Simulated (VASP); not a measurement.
# HoAu (Pm-3m) in VASP: reference runs, part 2 of 2

VASP 6.6.1. The steps go on from the part before.

## (6) Equation of state, PBE, collinear spin, ferromagnetic start, 22.64 Å³/atom (volume scaled by 1.02)

Contents of INCAR:

```
SYSTEM = HoAu
  PREC = Accurate
  ENCUT = 520
  EDIFF = 1E-7
  ISMEAR = -1
  SIGMA = 0.05
  LREAL = .FALSE.
  LASPH = .TRUE.
  NELM = 100
  ALGO = Normal
  ISIF = 2
  LWAVE = .FALSE.
  LCHARG = .FALSE.
  ISPIN = 2
  MAGMOM = 0 4
  LORBIT = 11
  LMAXMIX = 6
  GGA = PE
  NBANDS = 27
```

Contents of KPOINTS:

```
Automatic mesh
0
G
  8 8 8
  0 0 0
```

Contents of POSCAR:

```
HoAu
1.0
    3.5644510146      0.0000000000      0.0000000000
    0.0000000000      3.5644510146      0.0000000000
    0.0000000000      0.0000000000      3.5644510146
Au Ho
1 1
Direct
    0.0000000000      0.0000000000      0.0000000000
    0.5000000000      0.5000000000      0.5000000000
```

Potentials or basis: VASP PAW PBE potentials, release 64 (Au, Ho).

Launch:

```bash
$ cat potpaw_PBE.64/Au/POTCAR potpaw_PBE.64/Ho/POTCAR > POTCAR
$ mpirun -np 1 vasp_std > vasp.out
```

Wall time 1.7 min (1 thread of Intel Xeon Platinum 8488C (Sapphire Rapids), shared host); peak memory 0.23 GiB.

It converged, with:

- Free energy: -11.4780 eV
- Pressure: 4.2 GPa
- Band gap on the k mesh: none (metal or under the smearing width)
- Net moment: 3.58 μB per cell
- Site moments: Au +0.01; Ho +3.47 μB
- Valence electrons inside the program's atomic spheres: Au 9.74; Ho 18.55

Caveat: the magnetic or orbital state may not be the lowest; without U or exact exchange the f levels are misplaced, which can close gaps and shift moments and volumes.

## (7) Equation of state, PBE, collinear spin, ferromagnetic start, 23.09 Å³/atom (volume scaled by 1.04)

Contents of INCAR:

```
SYSTEM = HoAu
PREC = Accurate
ENCUT = 520
EDIFF = 1E-7
ISMEAR = -1
SIGMA = 0.05
LREAL = .FALSE.
LASPH = .TRUE.
NELM = 100
ALGO = Normal
ISIF = 2
LWAVE = .FALSE.
LCHARG = .FALSE.
ISPIN = 2
MAGMOM = 0 4
LORBIT = 11
LMAXMIX = 6
GGA = PE
NBANDS = 27
```

KPOINTS is that of step 6.

Contents of POSCAR:

```
HoAu
1.0
    3.5875974489      0.0000000000      0.0000000000
    0.0000000000      3.5875974489      0.0000000000
    0.0000000000      0.0000000000      3.5875974489
Au Ho
1 1
Direct
    0.0000000000      0.0000000000      0.0000000000
    0.5000000000      0.5000000000      0.5000000000
```

Potentials or basis: VASP PAW PBE potentials, release 64 (Au, Ho).

Launch:

```bash
$ cat potpaw_PBE.64/Au/POTCAR potpaw_PBE.64/Ho/POTCAR > POTCAR
$ mpirun -np 1 vasp_std > vasp.out
```

OUTCAR:

```text
SYSTEM = HoAu
   PREC = Accurate
   ENCUT = 520
   EDIFF = 1E-7
   ISMEAR = -1
   LREAL = .FALSE.
   LASPH = .TRUE.
   NELM = 100
   ISIF = 2
   ISPIN = 2
   LORBIT = 11
   GGA = PE

 Found     35 irreducible k-points:

 Following reciprocal coordinates:
            Coordinates               Weight
  0.000000  0.000000  0.000000      1.000000
  0.125000  0.000000  0.000000      6.000000
  0.250000  0.000000  0.000000      6.000000
  0.375000  0.000000  0.000000      6.000000
  0.500000  0.000000  0.000000      3.000000
[... 452 lines left out ...]

 VOLUME and BASIS-vectors are now :
 -----------------------------------------------------------------------------
  energy-cutoff  :      520.00
  volume of cell :       46.18
      direct lattice vectors                 reciprocal lattice vectors
     3.587597449  0.000000000  0.000000000     0.278738073  0.000000000  0.000000000
     0.000000000  3.587597449  0.000000000     0.000000000  0.278738073  0.000000000
     0.000000000  0.000000000  3.587597449     0.000000000  0.000000000  0.278738073

 POSITION                                       TOTAL-FORCE (eV/Angst)
 -----------------------------------------------------------------------------------
      0.00000      0.00000      0.00000         0.000000      0.000000      0.000000
      1.79380      1.79380      1.79380         0.000000      0.000000      0.000000
 -----------------------------------------------------------------------------------
    total drift:                                0.000000      0.000000      0.000000

  FREE ENERGIE OF THE ION-ELECTRON SYSTEM (eV)
  ---------------------------------------------------
  free  energy   TOTEN  =       -11.4974560150 eV

  energy  without entropy=      -11.4282045331  energy(sigma->0) =      -11.46283027

 total charge

# of ion       s       p       d       f       tot
--------------------------------------------------
    1        0.769   0.312   8.646   0.000   9.727
    2        2.090   5.746   0.362  10.344  18.542
--------------------------------------------------
tot          2.858   6.058   9.009  10.344  28.269

 magnetization (x)

# of ion       s       p       d       f       tot
--------------------------------------------------
    1       -0.007   0.009   0.006   0.000   0.008
    2        0.005  -0.025   0.026   3.458   3.464
--------------------------------------------------
tot         -0.002  -0.016   0.032   3.458   3.472
```

OSZICAR:

```text
N       E                     dE             d eps       ncg     rms          rms(c)
DAV:   1     0.188956561417E+03    0.18896E+03   -0.12124E+04  5405   0.621E+03
DAV:   2     0.152742852924E+02   -0.17368E+03   -0.15454E+03  4937   0.579E+02
DAV:   3    -0.749261772988E+01   -0.22767E+02   -0.21563E+02  5203   0.120E+02
DAV:   4    -0.109177329712E+02   -0.34251E+01   -0.33643E+01  7316   0.304E+01
DAV:   5    -0.110977593434E+02   -0.18003E+00   -0.17874E+00  6317   0.881E+00    0.338E+01
DAV:   6    -0.109012416672E+02    0.19652E+00   -0.37158E+00  5477   0.295E+01    0.197E+01
DAV:   7    -0.117400833198E+02   -0.83884E+00   -0.22849E+00  5975   0.261E+01    0.106E+01
DAV:   8    -0.126992815007E+02   -0.95920E+00   -0.48240E+00  4346   0.932E+01    0.288E+01
DAV:   9    -0.114455474871E+02    0.12537E+01   -0.49704E+00  4580   0.446E+01    0.465E+00
DAV:  10    -0.115008573635E+02   -0.55310E-01   -0.85589E-02  6240   0.469E+00    0.377E+00
DAV:  11    -0.114963383336E+02    0.45190E-02   -0.53091E-02  5759   0.500E+00    0.134E+00
DAV:  12    -0.114973503677E+02   -0.10120E-02   -0.92532E-03  5824   0.250E+00    0.108E+00
DAV:  13    -0.114975346804E+02   -0.18431E-03   -0.15984E-03  6647   0.810E-01    0.234E-01
DAV:  14    -0.114974737132E+02    0.60967E-04   -0.75947E-04  6296   0.589E-01    0.184E-01
DAV:  15    -0.114974590946E+02    0.14619E-04   -0.99616E-05  6682   0.203E-01    0.643E-02
DAV:  16    -0.114974558594E+02    0.32352E-05   -0.26144E-05  6888   0.107E-01    0.167E-02
DAV:  17    -0.114974560232E+02   -0.16381E-06   -0.37746E-06  6859   0.246E-02    0.627E-03
DAV:  18    -0.114974560150E+02    0.81309E-08   -0.15993E-07  3112   0.821E-03
   1 F= -.11497456E+02 E0= -.11462830E+02  d E =-.692515E-01  mag=     3.5721
```

Run time: 76 s. Hardware: 1 thread of Intel Xeon Platinum 8488C (Sapphire Rapids), shared host; peak memory 0.23 GiB.

Results:

- Free energy: -11.4975 eV
- Pressure: 2.7 GPa
- Band gap on the k mesh: none (metal or under the smearing width)
- Net moment: 3.57 μB per cell
- Site moments: Au +0.01; Ho +3.46 μB
- Valence electrons inside the program's atomic spheres: Au 9.73; Ho 18.54

Caveat: the magnetic or orbital state may not be the lowest; without U or exact exchange the f levels are misplaced, which can close gaps and shift moments and volumes.

## (8) Equation of state, PBE, collinear spin, ferromagnetic start, 23.53 Å³/atom (volume scaled by 1.06)

Contents of INCAR:

```
SYSTEM = HoAu
  ALGO = Normal
  EDIFF = 1E-7
  ENCUT = 520
  GGA = PE
  ISIF = 2
  ISMEAR = -1
  ISPIN = 2
  LASPH = .True.
  LCHARG = .False.
  LMAXMIX = 6
  LORBIT = 11
  LREAL = .False.
  LWAVE = .False.
  MAGMOM = 0 4
  NBANDS = 27
  NELM = 120
  PREC = Accurate
  SIGMA = 0.05
```

Contents of KPOINTS:

```
k-points
0
Gamma
  8 8 8
  0 0 0
```

Contents of POSCAR:

```
HoAu
1.0
    3.6104490042      0.0000000000      0.0000000000
    0.0000000000      3.6104490042      0.0000000000
    0.0000000000      0.0000000000      3.6104490042
Au Ho
1 1
Direct
    0.0000000000      0.0000000000      0.0000000000
    0.5000000000      0.5000000000      0.5000000000
```

Launch:

```bash
$ cat potpaw_PBE.64/Au/POTCAR potpaw_PBE.64/Ho/POTCAR > POTCAR
$ mpirun -np 1 vasp_std > vasp.out
```

Run time: 92 s. Hardware: 1 thread of Intel Xeon Platinum 8488C (Sapphire Rapids), shared host; peak memory 0.24 GiB.

The run converged. Its results:

* Free energy: -11.5086 eV
* Pressure: 1.2 GPa
* Band gap on the k mesh: none (metal or under the smearing width)
* Net moment: 3.56 μB per cell
* Site moments: Au +0.01; Ho +3.46 μB
* Valence electrons inside the program's atomic spheres: Au 9.71; Ho 18.53

Caveat: the magnetic or orbital state may not be the lowest; without U or exact exchange the f levels are misplaced, which can close gaps and shift moments and volumes.

## (9) Equation of state, PBE, collinear spin, ferromagnetic start

Potentials or basis: VASP PAW PBE potentials, release 64 (Au, Ho).

No new run: the results of the series are fitted here.

Results:

```
Equilibrium volume : 23.99 Å³/atom (rough: see the caveat)
Bulk modulus       : 65 GPa (rough)
```

Energy against volume, from the lowest point:
| volume (Å³/atom) | energy (meV/atom) |
| --- | --- |
| 20.868 | 106.22 |
| 21.312 | 74.51 |
| 21.756 | 49.23 |
| 22.200 | 29.67 |
| 22.644 | 15.31 |
| 23.088 | 5.57 |
| 23.532 | 0.00 |

Caveat: the magnetic or orbital state may not be the lowest; the minimum lies near or beyond the end of the volumes run; without U or exact exchange the f levels are misplaced, which can close gaps and shift moments and volumes. Spin-orbit coupling is left out, which matters for the levels of Au, Ho.
